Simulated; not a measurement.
Input and command of a calculation (plane waves; scalar-relativistic PAW potentials unless the input names others):

```yaml
crystal:
  lattice:
    - [4.6824350866, 0.0, 0.0]
    - [-2.3412175433, 4.0551077365, 0.0]
    - [0.0, 0.0, 15.403737487]
  atoms:
    - { symbol: Pb, position: [0.3333333333, 0.6666666667, 5.459e-06] }
    - { symbol: Pb, position: [0.6666666667, 0.3333333333, 0.500005459] }
    - { symbol: I, position: [0.3333333333, 0.6666666667, 0.3796925926] }
    - { symbol: I, position: [0.6666666667, 0.3333333333, 0.8796925926] }
    - { symbol: I, position: [0.0, 0.0, 0.6203019484] }
    - { symbol: I, position: [0.0, 0.0, 0.1203019484] }
basis:
  ecutwfc: 420
kpoints:
  mp_grid: { grid: [6, 6, 2] }
hamiltonian:
  xc: pbe
scf:
  occupations: { method: gaussian, width: 0.02 }
  convergence: { dr2_threshold: 0.0 }
  max_iter: 60
output:
  forces: true
  eigenvalues: true
  stress: true
```

```bash
dft run input.yaml --threads 4 --pin off --max-ram 9216MiB --backend cpu --events-out ev --progress --plain --runs-dir out
```

Question: What is wrong with this input?

Answer: The program refuses it, because of an SCF threshold below what rounding errors let most runs reach (scf.convergence.dr2_threshold: not typed → 0.0). Without that key it is accepted.

Abridged log:
```
Error: invalid value for `scf.convergence.dr2_threshold`: must be finite and > 0; got 0 eV
```